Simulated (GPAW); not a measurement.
# CuO (Cccm) in GPAW: notebook

The runs below take CuO through band structure, single point, with r2SCAN, TB-mBJ.

Program: GPAW 26.7.0. These are calculated values, not measurements. Logs are shortened: lines on timing, memory, paths and dates and some standing lists are left out, and cuts for length are marked. The log counts tension as positive stress, the text compression.

### 1 Starting point

It takes space group Cccm (No. 66, orthorhombic). The conventional cell has a = 3.982 Å, b = 4.307 Å, c = 5.156 Å, α = 90.00°, β = 90.00°, γ = 90.00°. Around Cu (site symmetry 2/m) lie 4 O at 1.95 Å. O (site symmetry 222) has 4 Cu at 1.95 Å as nearest neighbours.

Measurements of this composition are mostly on another form, of space group No. 15.

### 2 Band structure, r2SCAN

The input, run.py:

```python
from ase import Atoms
from ase.dft.bandgap import bandgap
from ase.io import write
from ase.units import GPa
from gpaw import GPAW, PW

atoms = Atoms(['Cu', 'Cu', 'O', 'O'],
              cell=[[1.990968, -2.15355, 0.0],
                    [1.990968, 2.15355, 0.0],
                    [0.0, 0.0, 5.155928]],
              scaled_positions=[[0.5, 0.0, 0.0],
                                [0.0, 0.5, 0.5],
                                [0.5, 0.5, 0.25],
                                [0.5, 0.5, 0.75]],
              pbc=True)

calc = GPAW(mode=PW(800),
            xc='MGGA_X_R2SCAN+MGGA_C_R2SCAN',
            kpts={'size': (6, 6, 4), 'gamma': True},
            occupations={'name': 'fermi-dirac', 'width': 0.05},
            nbands=33,
            convergence={'density': 1e-05, 'energy': 1e-05},
            maxiter=150,
            txt='gpaw.txt')
atoms.calc = calc
energy = atoms.get_potential_energy()
forces = atoms.get_forces()
stress = atoms.get_stress()
calc.write('gs.gpw')
write('result.traj', atoms)
print(f'Energy: {energy:.6f} eV')
print('Forces (eV/A):')
print(forces.round(4))
print('Stress (GPa):', (stress / GPa).round(3))
print('Fermi level:', round(calc.get_fermi_level(), 4), 'eV')
print(f'Gap: {bandgap(calc)[0]:.4f} eV, direct: {bandgap(calc, direct=True)[0]:.4f} eV')

path = atoms.cell.bandpath('GXSRAZGYX1A1TY,ZT', npoints=80, eps=1e-4)
bs_calc = calc.fixed_density(kpts=path, symmetry='off', nbands=47,
                             convergence={'bands': 'CBM+6.0', 'eigenstates': 1e-6}, txt='bands.txt')
bs = bs_calc.band_structure()
bs.write('bs.json')
print(f'Gap on the path: {bandgap(bs_calc)[0]:.4f} eV')
```

Potentials or basis: GPAW PAW data sets (gpaw-data 1.2.1), pw.

Started as:

```bash
$ OMP_NUM_THREADS=1 python run.py
```

gpaw.txt:

```text
__  _  _
 | _ |_)|_||  |
 |__||  | ||/\| - 26.7.0

Input parameters:
  mode=PW(ecut=800.0),
  convergence={'density': 1e-05, 'energy': 1e-05},
  kpts=MonkhorstPack(size=(6, 6, 4), gamma=True),
  maxiter=150,
  nbands=33,
  occupations=Occupations(name='fermi-dirac', width=0.05),
  xc=XC(name='MGGA_X_R2SCAN+MGGA_C_R2SCAN')

Diagonalizing LCAO Hamiltonian
Converting LCAO to pw mode

         CO

          O

       Cu

Atoms  # Å, Bohr magnetons
|   | symbol |        x |         y |        z |    initial magnetic moments |
|---|--------|----------|-----------|----------|-----------------------------|
| 0 |     Cu | 0.995484 | -1.076775 | 0.000000 | ( 0.0000,  0.0000,  0.0000) |
| 1 |     Cu | 0.995484 |  1.076775 | 2.577964 | ( 0.0000,  0.0000,  0.0000) |
| 2 |      O | 1.990968 |  0.000000 | 1.288982 | ( 0.0000,  0.0000,  0.0000) |
| 3 |      O | 1.990968 |  0.000000 | 3.866946 | ( 0.0000,  0.0000,  0.0000) |

Unit cell  # Å
| periodic |        x |         y |        z |  lengths |    angles |
|----------|----------|-----------|----------|----------|-----------|
|      yes | 1.990968 | -2.153550 | 0.000000 | 2.932871 | 90.000000 |
|      yes | 1.990968 |  2.153550 | 0.000000 | 2.932871 | 90.000000 |
|      yes | 0.000000 |  0.000000 | 5.155928 | 5.155928 | 94.492917 |

Number of symmetries: 4
Symmetry operations  # r_c * U_cc + t_c -> r_c
|   | kind |            matrix            |
|---|------|------------------------------|
| 0 |  E   |  1, 0, 0,  0, 1, 0,  0, 0, 1 |
| 1 |  σ   |  1, 0, 0,  0, 1, 0,  0, 0,-1 |
| 2 |  C2  | -1, 0, 0,  0,-1, 0,  0, 0, 1 |
| 3 |  i   | -1, 0, 0,  0,-1, 0,  0, 0,-1 |

BZ-sampling:
  Number of BZ points: 144
  Number of IBZ points: 60

  Monkhorst-Pack size: [6, 6, 4]
  Monkhorst-Pack shift: [0.08333333333333333, 0.08333333333333333, 0.125]

K-points  # in reciprocal-cell coordinates
|     |                                coordinates |     weight |
|-----|--------------------------------------------|------------|
|   0 | (  0.00000000,   0.00000000,   0.00000000) | 0.00694444 |
|   1 | (  0.00000000,   0.00000000,   0.25000000) | 0.01388889 |
|   2 | (  0.00000000,   0.00000000,   0.50000000) | 0.00694444 |
|   3 | (  0.00000000,   0.16666667,   0.00000000) | 0.01388889 |
|   4 | (  0.00000000,   0.16666667,   0.25000000) | 0.02777778 |
|   5 | (  0.00000000,   0.16666667,   0.50000000) | 0.01388889 |
|   6 | (  0.00000000,   0.33333333,   0.00000000) | 0.01388889 |
|   7 | (  0.00000000,   0.33333333,   0.25000000) | 0.02777778 |
|   8 | (  0.00000000,   0.33333333,   0.50000000) | 0.01388889 |
|   9 | (  0.00000000,   0.50000000,   0.00000000) | 0.00694444 |
| ... |                                            |            |
|  59 | (  0.50000000,   0.50000000,   0.50000000) | 0.00694444 |

Plane wave coefficients: 2288
Cutoff: 800.0 eV

Spin-components: 1 (collinear spins)
Bands:           33
Projectors:      22
Spin-degeneracy: 2
Datatype:        complex128

Parallelization:
  kpt:    1
  domain: 1
  band:   1

Density:
  Valence electrons: 34.0
  Components: 1
  Grid points: [20 20 35]
  Charge: 0.0  # |e|

Potential:
  Grid points: [20 20 35]

species:
  Cu:
    name:    Copper
    Z:       29.0
    valence: 11
    core:    18
    charge:  0.0  # [|e|]
    compensation charges:
      type: gauss
      rc: 0.33  # [Å]
      lmax: 2
    cutoffs:
      filter: 2.06  # [Å]
      core: 2.43  # [Å]
    projectors
    | kind |    occ | energy [eV] | rcut [Å] |
    |------|--------|-------------|----------|
    |   4s |  1.000 |      -4.609 |    1.164 |
    |   4p |  0.000 |      -0.698 |    1.164 |
    |   3d | 10.000 |      -5.039 |    1.058 |
    |    s |        |      22.603 |    1.164 |
    |    p |        |      26.513 |    1.164 |
    |    d |        |      22.172 |    1.058 |

    Using partial waves for Cu as LCAO basis

  O:
    name:    Oxygen
    Z:       8.0
    valence: 6
    core:    2
    charge:  0.0  # [|e|]
    compensation charges:
      type: gauss
      rc: 0.21  # [Å]
      lmax: 2
    cutoffs:
      filter: 1.17  # [Å]
      core: 0.83  # [Å]
    projectors
    | kind |    occ | energy [eV] | rcut [Å] |
    |------|--------|-------------|----------|
    |   2s |  2.000 |     -23.961 |    0.688 |
    |   2p |  4.000 |      -9.029 |    0.598 |
    |    s |        |       3.251 |    0.688 |
    |    p |        |      18.182 |    0.598 |
    |    d |        |       0.000 |    0.619 |

    Using partial waves for O as LCAO basis

Reference energy: -94124.608285  # eV

eigensolver:
  PPCG
  Converge bands: occupied
  niter=2

density mixing:
  MSR1-Mixer
  Pratt-step length: 0.05
  Maximum mixing coefficient: 0.75
  Old densities: 10
  SVD Regularization: 0.005
  Good broyden scale: 1.0
  Trust region scale: 1.0
  Backstep threshold: 4.0
  History deletion threshold: 6.0
  Fourier metric: weight=20.0, sigma=0.015

occupation numbers:
  Fermi-Dirac:
    width: 0.0500  # eV

poisson solver:
  ecut: 6400.0  # eV

xc functional:
  name: MGGA_X_R2SCAN+MGGA_C_R2SCAN with 2 nearest neighbor stencil

convergence criteria:
- Maximum integral of absolute [dens]ity change: 1e-05 electrons / valence electron
- Maximum [total energy] change in last 3 cyles: 1e-05 eV / valence electron
- Maximum integral of absolute [eigenst]ate change: 4e-08 eV^2 / valence electron
maximum number of iterations: 150

SCF iterations
|iter     | |      energy | eigst |  dens |
|---------|-|-------------|-------|-------|
|iter:   1| |  -46.296510 | +0.23 |       |
|iter:   2| |  -37.535826 | -0.98 | -0.89 |
|iter:   3| |  -34.668744 | -1.39 | -0.98 |
|iter:   4| |  -34.667815 | -2.28 | -1.44 |
|iter:   5| |  -34.721650 | -2.44 | -1.60 |
|iter:   6| |  -34.766269 | -2.84 | -1.86 |
|iter:   7| |  -34.701954 | -3.44 | -1.83 |
|iter:   8| |  -34.702727 | -4.50 | -2.73 |
|iter:   9| |  -34.703010 | -4.67 | -2.89 |
|iter:  10| |  -34.703014c| -6.16 | -3.55 |
|iter:  11| |  -34.703005c| -7.11 | -3.79 |
|iter:  12| |  -34.703005c| -8.41c| -4.65 |
|iter:  13| |  -34.703005c| -8.17c| -4.90 |
|iter:  14| |  -34.703005c| -8.39c| -5.25c|

Converged in 14 steps
Energy contributions relative to reference atoms: (reference = -94124.608285)

Energy contributions:
  Kinetic:          11.411991
  Coulomb:         -15.929965
  Zero:              0.503450
  External:          0.000000
  Xc:              -30.681647
  Entropy:          -0.013668
  Spinorbit:         0.000000
  ----------------------------
  Free energy:     -34.709839
  Extrapolated:    -34.703005

dipole moment: (-8.594155, -0.000009, -11.127975)  # |e|*Ang

Fermi level: 5.500
Eigenvalues  # (at kpt = [0.000, 0.000, 0.000])
| band index |      eig [eV] | occ [0-2] |
|------------|---------------|-----------|
|          0 |       -15.458 |     2.000 |
|        ... |               |           |
|          8 |         2.039 |     2.000 |
|          9 |         2.257 |     2.000 |
|         10 |         2.788 |     2.000 |
|         11 |         2.876 |     2.000 |
|         12 |         2.896 |     2.000 |
|         13 |         2.942 |     2.000 |
[... 8 lines left out ...]
|         22 |        20.641 |     0.000 |
|         23 |        20.750 |     0.000 |
|        ... |               |           |
|         32 |        30.810 |     0.000 |

No gap
No difference between direct/indirect transitions

Forces  # eV/Ang
|       x |       y |        z |
|---------|---------|----------|
| 0.00000 | 0.00000 |  0.00000 |  # Cu   0
| 0.00000 | 0.00000 |  0.00000 |  # Cu   1
| 0.00000 | 0.00000 |  0.00006 |  # O    2
| 0.00000 | 0.00000 | -0.00006 |  # O    3

Stress tensor  # eV/Ang^3
|        x |        y |        z |
|----------|----------|----------|
| 0.018131 | 0.000001 | 0.000000 |
| 0.000001 | 0.023935 | 0.000000 |
| 0.000000 | 0.000000 | 0.017612 |

# Writing to gs.gpw (mode='')
```

It took 3.2 min on 1 thread of Intel Xeon 6975P-C (Granite Rapids), shared host; peak memory 0.55 GiB.

What came out:

```yaml
Free_energy: -34.7098 eV
Pressure: -3.2 GPa
Band_gap_along_the_path: none (metal or under the smearing width)
```

Stress tensor (GPa, compression positive):
```
-2.90  0.00  0.00
 0.00 -3.83  0.00
 0.00  0.00 -2.82
```

Levels at the corners of the path, in eV from the Fermi level:
```csv
point,band 13,band 14,band 15,band 16,band 17,band 18,band 19,band 20
Γ,-2.60,-2.56,-2.53,-2.14,0.56,0.76,1.67,6.54
X,-2.60,-2.58,-1.58,-1.43,-1.41,1.14,2.60,7.36
S,-2.55,-2.09,-1.74,-1.70,0.21,0.46,4.00,6.30
R,-2.65,-2.57,-2.21,-1.95,-0.19,0.66,4.63,6.30
A,-2.12,-2.12,-1.62,-1.62,-0.48,-0.48,4.37,4.37
Z,-2.50,-2.50,-1.75,-1.75,0.11,0.11,3.77,3.77
Γ,-2.60,-2.56,-2.53,-2.14,0.56,0.76,1.67,6.54
Y,-2.62,-2.58,-1.60,-1.40,-1.35,1.16,2.45,7.57
X1,-2.60,-2.58,-1.58,-1.43,-1.41,1.14,2.60,7.36
A1,-2.12,-2.12,-1.62,-1.62,-0.48,-0.48,4.37,4.37
T,-2.10,-2.10,-1.60,-1.60,-0.49,-0.49,4.32,4.32
Y,-2.62,-2.58,-1.60,-1.40,-1.35,1.16,2.45,7.57
Z,-2.50,-2.50,-1.75,-1.75,0.11,0.11,3.77,3.77
T,-2.10,-2.10,-1.60,-1.60,-0.49,-0.49,4.32,4.32
```

Caveat: with this Cu data set, volumes or pressures lay over 1.5 % or 2 GPa off other programs in two to four cells of ten; the PAW data sets were made with another functional, which shifts forces and pressure a little; the run has no spin polarisation; semilocal functionals often make such compounds metallic where correlation or magnetic order opens a gap, which also shifts bond lengths.

### 3 Single point, TB-mBJ

The input, run.py:

```python
from ase import Atoms
from ase.dft.bandgap import bandgap
from ase.io import write
from gpaw import GPAW, PW

atoms = Atoms(['Cu', 'Cu', 'O', 'O'],
              cell=[[1.990968, -2.15355, 0.0],
                    [1.990968, 2.15355, 0.0],
                    [0.0, 0.0, 5.155928]],
              scaled_positions=[[0.5, 0.0, 0.0],
                                [0.0, 0.5, 0.5],
                                [0.5, 0.5, 0.25],
                                [0.5, 0.5, 0.75]],
              pbc=True)

calc = GPAW(mode=PW(800),
            xc='TB09',
            kpts={'size': (6, 6, 4), 'gamma': True},
            occupations={'name': 'fermi-dirac', 'width': 0.05},
            nbands=33,
            convergence={'density': 1e-05, 'energy': 1e-05},
            eigensolver='cg',
            maxiter=150,
            txt='gpaw.txt')
atoms.calc = calc
energy = atoms.get_potential_energy()
calc.write('gs.gpw')
write('result.traj', atoms)
print('Fermi level:', round(calc.get_fermi_level(), 4), 'eV')
print(f'Gap: {bandgap(calc)[0]:.4f} eV, direct: {bandgap(calc, direct=True)[0]:.4f} eV')
```

Potentials or basis: GPAW PAW data sets for LDA (gpaw-data 1.2.1), pw.

Started as:

```bash
$ OMP_NUM_THREADS=1 python run.py
```

It took 5.6 min on 1 thread of Intel Xeon 6975P-C (Granite Rapids), shared host; peak memory 0.36 GiB.

The run converged. Its results:

```yaml
Band_gap_on_the_k_mesh: none (metal or under the smearing width)
```

Levels at points of the mesh, in eV from the Fermi level:
```tsv
k point	band 15	band 16	band 17	band 18	band 19	band 20
(0.00, 0.00, 0.00)	-2.60	-2.35	0.44	0.66	2.04	7.06
(0.00, 0.00, 0.50)	-2.02	-2.02	0.12	0.12	4.10	4.10
(0.00, 0.50, 0.00)	-1.98	-1.78	0.20	0.40	5.04	6.83
(0.00, 0.50, 0.50)	-2.28	-1.91	-0.15	0.54	5.48	6.86
(0.50, 0.00, 0.00)	-1.98	-1.78	0.20	0.40	5.04	6.83
(0.50, 0.00, 0.50)	-2.28	-1.91	-0.15	0.54	5.48	6.86
(0.50, 0.50, 0.00)	-1.48	-1.45	-1.32	1.09	3.47	8.82
(0.50, 0.50, 0.50)	-1.65	-1.65	-0.37	-0.37	5.28	5.28
```

Caveat: a model potential gives levels but no total energy; the PAW data sets were made with another functional, which shifts forces and pressure a little; the run has no spin polarisation; semilocal functionals often make such compounds metallic where correlation or magnetic order opens a gap, which also shifts bond lengths.
